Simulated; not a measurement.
# In₃GaN₄ (P3m1), work and stress of cleavage

These are results of an electronic-structure code, DFT PBEsol, scalar-relativistic, plane waves, PAW, not measurements. Settings: plane waves to 420 eV, k-mesh 13×13×4 (Γ-centred), Gaussian smearing 0.15 eV. No spin polarisation. Energies are free energies at this smearing, counted from the undisturbed cell; pressure is positive in compression.

The undisturbed cell (relaxed at this level; it needn't be the usual structure):

```yaml
crystal:
  lattice:
    - [-3.44675, 0.00000, 0.00000]
    - [-1.72337, -2.98497, 0.00000]
    - [0.00000, 0.00000, 11.23484]
  atoms:
    - { symbol: In, position: [0.00000, 0.00000, 0.35639] }
    - { symbol: In, position: [0.33333, 0.33333, 0.61570] }
    - { symbol: In, position: [0.33333, 0.33333, 0.09688] }
    - { symbol: Ga, position: [0.00000, 0.00000, 0.85393] }
    - { symbol: N, position: [0.00000, 0.00000, 0.68215] }
    - { symbol: N, position: [0.00000, 0.00000, 0.16486] }
    - { symbol: N, position: [0.33333, 0.33333, 0.90315] }
    - { symbol: N, position: [0.33333, 0.33333, 0.42414] }
```

The cut lies on the cell's a–b face, a (0 0 1) plane (indices in the standard cell, whose axes needn't be the Cartesian ones shown) of area 10.29 Å², between layers 2.18 Å apart. Vector c is lengthened by d along the normal with the atoms' Cartesian places fixed: one unrelaxed cut a cell. The traction is positive where the two halves pull on each other.

| d (Å) | energy (J/m²) | traction (GPa) |
| --- | --- | --- |
| -0.30 | 1.17 | -97.9 |
| -0.15 | 0.23 | -34.0 |
| 0.00 | 0.00 | 0.0 |
| 0.25 | 0.35 | 23.5 |
| 0.50 | 1.03 | 28.7 |
| 0.75 | 1.73 | 27.1 |
| 1.00 | 2.36 | 23.3 |
| 1.50 | 3.31 | 14.9 |
| 2.00 | 3.88 | 8.1 |
| 3.00 | 4.30 | 1.7 |
| 4.50 | 4.41 | 0.3 |
| 6.00 | 4.44 | 0.1 |

**Question.** What are the work of separation and the cleavage stress, and do they fit the universal binding curve?

**Answer.** The energy levels off near W ≈ 4.44 J/m² (the traction is down to 0.1 GPa), the energy of the two unrelaxed faces, 2.22 J/m² each on average. The largest sampled traction is 28.7 GPa at d = 0.50 Å, and a parabola through it and its two neighbours peaks at σ_max ≈ 28.9 GPa, d ≈ 0.57 Å. The curve E = W[1 − (1 + d/ℓ)exp(−d/ℓ)] peaks in traction at d = ℓ with σ_max = W/(eℓ); with 1 J/m² per Å = 10 GPa this W and σ_max give ℓ = 0.57 Å. A parabola through that curve at the same three d peaks at 0.59 Å, against 0.57 Å here, a fair fit. Real crystals break at far lower stress, because cracks concentrate it, and on the plane of lowest W, which needn't be this one.

The cut is rigid; relaxing the faces lowers these energies and usually the stresses.

In a metal these slopes depend on the k mesh and the smearing.

Cost: 12 runs of about 9.8 core-minutes in all, on Oxide Virtual Turin-like Processor (Zen 5) (shared hosts).